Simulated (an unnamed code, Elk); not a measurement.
**MgSe: computed DOS**

```
CELL_PARAMETERS angstrom
0.00000 2.73372 2.73372
2.73372 0.00000 2.73372
2.73372 2.73372 0.00000
ATOMIC_POSITIONS crystal
Mg 0.00000 0.00000 0.00000
Se 0.50000 0.50000 0.50000
```

Structure from Materials Project entry mp-10760 (possibly hypothetical), not relaxed further.

Method: DFT, PBE, all-electron APW+lo, Dirac cores, scalar-relativistic bands in Elk 11.2.3 with local patches.

The runs use a Γ-centred 8×8×8 k mesh, Fermi–Dirac smearing of 0.0136 eV, R·Kmax = 8 on the mean sphere radius, lmax = 10, no spin polarisation; local orbitals for empty d or f shells were added to the species files; the unnamed code's LAPW agrees with Elk's plain run of this crystal within 0.15 eV in the gap (where the two part, Elk's levels and gaps are left out).

States per eV and cell, averaged over 0.4 eV, from -4.9 to 5.7 eV, with energies (bin centres) from the valence-band top; empty bins are left out. The partial columns, the largest 5 alone, are parts inside the muffin-tin spheres by angular momentum, or the part between the spheres (interstitial), summed over atoms of an element.

```
E (eV)  total  interstitial  Se p  Mg s  Mg p  Se d
  -4.8   0.15          0.08  0.06  0.02  0.00  0.00
  -4.4   0.72          0.36  0.27  0.07  0.01  0.00
  -4.0   1.98          0.98  0.78  0.13  0.05  0.00
  -3.6   1.30          0.63  0.52  0.08  0.03  0.00
  -3.2   0.53          0.24  0.22  0.03  0.01  0.00
  -2.9   0.90          0.41  0.40  0.03  0.03  0.00
  -2.5   1.08          0.48  0.51  0.02  0.04  0.01
  -2.1   1.30          0.55  0.65  0.03  0.05  0.01
  -1.7   1.79          0.71  0.95  0.03  0.06  0.01
  -1.3   1.98          0.74  1.11  0.02  0.06  0.01
  -0.9   1.95          0.68  1.17  0.01  0.04  0.01
  -0.5   1.41          0.46  0.90  0.00  0.03  0.00
  -0.2   0.44          0.13  0.29  0.00  0.01  0.00
   0.2   0.02          0.01  0.02  0.00  0.00  0.00
   2.2   0.04          0.02  0.00  0.01  0.00  0.00
   2.5   0.14          0.07  0.01  0.04  0.00  0.01
   2.9   0.25          0.12  0.01  0.07  0.01  0.02
   3.3   0.39          0.20  0.03  0.10  0.02  0.03
   3.7   0.64          0.32  0.06  0.14  0.03  0.05
   4.1   1.23          0.65  0.12  0.22  0.07  0.10
   4.5   1.84          1.03  0.16  0.24  0.13  0.15
   4.9   0.94          0.56  0.07  0.09  0.06  0.08
   5.2   0.40          0.28  0.03  0.01  0.01  0.05
   5.6   1.19          0.75  0.10  0.05  0.09  0.13
```

Problem. Which of the resolved shells contributes most in the top eV of the valence band?

Solution. Se p, with 63 % of all states there; Mg p follows with 2 %.

Wall-clock times with 2 atoms in the input: unnamed code, 7.8 s on one thread (processor not recorded). The unnamed code was a development build.
